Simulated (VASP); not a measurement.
# AlRh (Pm-3m) in VASP: a series of runs, part 2 of 2

VASP 6.6.1. Earlier steps stand in the parts before.

### 3 Single point, PBE

Contents of INCAR:

```
PREC     = Accurate       # precision mode
ENCUT    = 220            # plane-wave cutoff, eV
EDIFF    = 1E-6           # SCF threshold, eV
ISMEAR   = 1              # smearing method
SIGMA    = 0.1            # smearing width, eV
LREAL    = False          # projectors in reciprocal space
LASPH    = True           # aspherical terms in the spheres
NELM     = 100            # most SCF steps
ALGO     = Normal         # electronic algorithm
ISIF     = 2              # what is computed and relaxed
LWAVE    = False          # write WAVECAR
LCHARG   = False          # write CHGCAR
GGA      = PE             # functional
ADDGRID  = False
```

Contents of KPOINTS:

```
regular mesh
0
Gamma
  7 7 7
```

Contents of POSCAR:

```
AlRh
1.0
    2.9773224700      0.0000000000      0.0000000000
    0.0000000000      2.9773224700      0.0000000000
    0.0000000000      0.0000000000      2.9773224700
Rh Al
1 1
Direct
    0.5000000000      0.5000000000      0.5000000000
    0.0000000000      0.0000000000      0.0000000000
```

Potentials or basis: VASP PAW PBE potentials, release 64 (Rh_pv, Al).

Run with:

```bash
> cat potpaw_PBE.64/Rh_pv/POTCAR potpaw_PBE.64/Al/POTCAR > POTCAR
> mpirun -np 1 vasp_std > vasp.out
```

OUTCAR:

```text
PREC = Accurate
   ENCUT = 220
   EDIFF = 1E-6
   ISMEAR = 1
   LREAL = False
   LASPH = True
   NELM = 100
   ISIF = 2
   GGA = PE

 Found     20 irreducible k-points:

 Following reciprocal coordinates:
            Coordinates               Weight
  0.000000  0.000000  0.000000      1.000000
  0.142857  0.000000  0.000000      6.000000
  0.285714  0.000000  0.000000      6.000000
  0.428571  0.000000  0.000000      6.000000
  0.142857  0.142857  0.000000     12.000000
[... 174 lines left out ...]

  FORCE on cell =-STRESS in cart. coord.  units (eV):
  Direction    XX          YY          ZZ          XY          YZ          ZX
  --------------------------------------------------------------------------------------
  -------------------------------------------------------------------------------------
  Total       -3.4202931     -3.4202931     -3.4202931      0.0000000     -0.0000000      0.0000000
  in kB     -207.6329563   -207.6329563   -207.6329563      0.0000000     -0.0000000      0.0000000
  external PRESSURE =    -207.6329563 kB  Pullay stress =       0.0000000 kB

 VOLUME and BASIS-vectors are now :
 -----------------------------------------------------------------------------
  energy-cutoff  :      220.00
  volume of cell :       26.39
      direct lattice vectors                 reciprocal lattice vectors
     2.977322470  0.000000000  0.000000000     0.335872251  0.000000000  0.000000000
     0.000000000  2.977322470  0.000000000     0.000000000  0.335872251  0.000000000
     0.000000000  0.000000000  2.977322470     0.000000000  0.000000000  0.335872251

 POSITION                                       TOTAL-FORCE (eV/Angst)
 -----------------------------------------------------------------------------------
      1.48866      1.48866      1.48866         0.000000      0.000000      0.000000
      0.00000      0.00000      0.00000         0.000000      0.000000      0.000000
 -----------------------------------------------------------------------------------
    total drift:                                0.000000     -0.000000      0.000000

  FREE ENERGIE OF THE ION-ELECTRON SYSTEM (eV)
  ---------------------------------------------------
  free  energy   TOTEN  =       -12.9987229207 eV

  energy  without entropy=      -12.9980447431  energy(sigma->0) =      -12.99849686
```

stdout:

```text
POSCAR found type information on POSCAR RhAl
 POSCAR found :  2 types and       2 ions
 scaLAPACK will be used
 LDA part: xc-table for (Slater+PW92), standard interpolation
 POSCAR, INCAR and KPOINTS ok, starting setup
 FFT: planning ... GRIDC
 FFT: planning ... GRID_SOFT
 FFT: planning ... GRID
 WAVECAR not read
 entering main loop
```

The run converged, but a check on its numbers failed (symmetry, net force, bounds or a known fault of this set-up), so they aren't taken as properties of the crystal.

Caveat: the cutoff lies under the usual one of these potentials, so the numbers hold a large basis-set error.

### 4 Single point, PBE

INCAR, as its differences from that of step 3:

```diff
@@ -1,3 +1,3 @@
 PREC     = Accurate       # precision mode
-ENCUT    = 220            # plane-wave cutoff, eV
+ENCUT    = 280            # plane-wave cutoff, eV
 EDIFF    = 1E-6           # SCF threshold, eV
```

KPOINTS is that of step 3.

POSCAR is that of step 3.

Run with:

```bash
> cat potpaw_PBE.64/Rh_pv/POTCAR potpaw_PBE.64/Al/POTCAR > POTCAR
> mpirun -np 1 vasp_std > vasp.out
```

These settings aren't checked as converged: the numbers below hold their error.

What came out:

```yaml
Free_energy: -13.1380 eV
Band_gap_on_the_k_mesh: none (metal or under the smearing width)
```

Caveat: the cutoff is under 1.25 times the usual one of these potentials, so pressure, stress and relaxed cells hold a basis-set (Pulay) error.

### 5 Single point, PBE

INCAR, as its differences from that of step 4:

```diff
@@ -1,3 +1,3 @@
 PREC     = Accurate       # precision mode
-ENCUT    = 280            # plane-wave cutoff, eV
+ENCUT    = 220            # plane-wave cutoff, eV
 EDIFF    = 1E-6           # SCF threshold, eV
```

Contents of KPOINTS:

```
regular mesh
0
Gamma
  8 8 8
```

POSCAR is that of step 4.

Run with:

```bash
> cat potpaw_PBE.64/Rh_pv/POTCAR potpaw_PBE.64/Al/POTCAR > POTCAR
> mpirun -np 1 vasp_std > vasp.out
```

The run converged, but a check on its numbers failed (symmetry, net force, bounds or a known fault of this set-up), so they aren't taken as properties of the crystal.

Caveat: the cutoff lies under the usual one of these potentials, so the numbers hold a large basis-set error.

### 6 Single point, PBE

INCAR, as its differences from that of step 5:

```diff
@@ -1,3 +1,3 @@
 PREC     = Accurate       # precision mode
-ENCUT    = 220            # plane-wave cutoff, eV
+ENCUT    = 280            # plane-wave cutoff, eV
 EDIFF    = 1E-6           # SCF threshold, eV
```

KPOINTS is that of step 5.

POSCAR is that of step 5.

Potentials or basis: VASP PAW PBE potentials, release 64 (Rh_pv, Al).

Run with:

```bash
> cat potpaw_PBE.64/Rh_pv/POTCAR potpaw_PBE.64/Al/POTCAR > POTCAR
> mpirun -np 1 vasp_std > vasp.out
```

OUTCAR:

```text
PREC = Accurate
   ENCUT = 280
   EDIFF = 1E-6
   ISMEAR = 1
   LREAL = False
   LASPH = True
   NELM = 100
   ISIF = 2
   GGA = PE

 Found     35 irreducible k-points:

 Following reciprocal coordinates:
            Coordinates               Weight
  0.000000  0.000000  0.000000      1.000000
  0.125000  0.000000  0.000000      6.000000
  0.250000  0.000000  0.000000      6.000000
  0.375000  0.000000  0.000000      6.000000
  0.500000  0.000000  0.000000      3.000000
[... 174 lines left out ...]

  FORCE on cell =-STRESS in cart. coord.  units (eV):
  Direction    XX          YY          ZZ          XY          YZ          ZX
  --------------------------------------------------------------------------------------
  -------------------------------------------------------------------------------------
  Total        0.8412601      0.8412601      0.8412601      0.0000000     -0.0000000     -0.0000000
  in kB       51.0696921     51.0696921     51.0696921      0.0000000     -0.0000000     -0.0000000
  external PRESSURE =      51.0696921 kB  Pullay stress =       0.0000000 kB

 VOLUME and BASIS-vectors are now :
 -----------------------------------------------------------------------------
  energy-cutoff  :      280.00
  volume of cell :       26.39
      direct lattice vectors                 reciprocal lattice vectors
     2.977322470  0.000000000  0.000000000     0.335872251  0.000000000  0.000000000
     0.000000000  2.977322470  0.000000000     0.000000000  0.335872251  0.000000000
     0.000000000  0.000000000  2.977322470     0.000000000  0.000000000  0.335872251

 POSITION                                       TOTAL-FORCE (eV/Angst)
 -----------------------------------------------------------------------------------
      1.48866      1.48866      1.48866         0.000000      0.000000      0.000000
      0.00000      0.00000      0.00000         0.000000      0.000000      0.000000
 -----------------------------------------------------------------------------------
    total drift:                                0.000000      0.000000      0.000000

  FREE ENERGIE OF THE ION-ELECTRON SYSTEM (eV)
  ---------------------------------------------------
  free  energy   TOTEN  =       -13.1301248266 eV

  energy  without entropy=      -13.1280956339  energy(sigma->0) =      -13.12944843
```

OSZICAR:

```text
N       E                     dE             d eps       ncg     rms          rms(c)
DAV:   1     0.670638640399E+02    0.67064E+02   -0.82669E+03  1115   0.878E+02
DAV:   2    -0.125353455562E+02   -0.79599E+02   -0.76849E+02  1025   0.255E+02
DAV:   3    -0.136377447276E+02   -0.11024E+01   -0.10933E+01  1073   0.328E+01
DAV:   4    -0.136451409665E+02   -0.73962E-02   -0.73960E-02  1040   0.261E+00
DAV:   5    -0.136452350041E+02   -0.94038E-04   -0.94035E-04  1105   0.302E-01    0.990E+00
DAV:   6    -0.132509265541E+02    0.39431E+00   -0.27366E+00   940   0.200E+01    0.272E+00
DAV:   7    -0.131482746266E+02    0.10265E+00   -0.35233E-01   940   0.734E+00    0.219E+00
DAV:   8    -0.131304701407E+02    0.17804E-01   -0.22140E-02   965   0.151E+00    0.231E-01
DAV:   9    -0.131301398795E+02    0.33026E-03   -0.42892E-04  1045   0.193E-01    0.137E-01
DAV:  10    -0.131301277641E+02    0.12115E-04   -0.24024E-05   980   0.614E-02    0.200E-02
DAV:  11    -0.131301254721E+02    0.22920E-05   -0.87838E-07   770   0.103E-02    0.337E-03
DAV:  12    -0.131301248266E+02    0.64551E-06   -0.83133E-08   505   0.330E-03
   1 F= -.13130125E+02 E0= -.13129448E+02  d E =-.202919E-02
```

These settings aren't checked as converged: the numbers below hold their error.

Results:

| Quantity | Value |
| --- | --- |
| Free energy | -13.1301 eV |
| Band gap on the k mesh | none (metal or under the smearing width) |

Caveat: the cutoff is under 1.25 times the usual one of these potentials, so pressure, stress and relaxed cells hold a basis-set (Pulay) error.
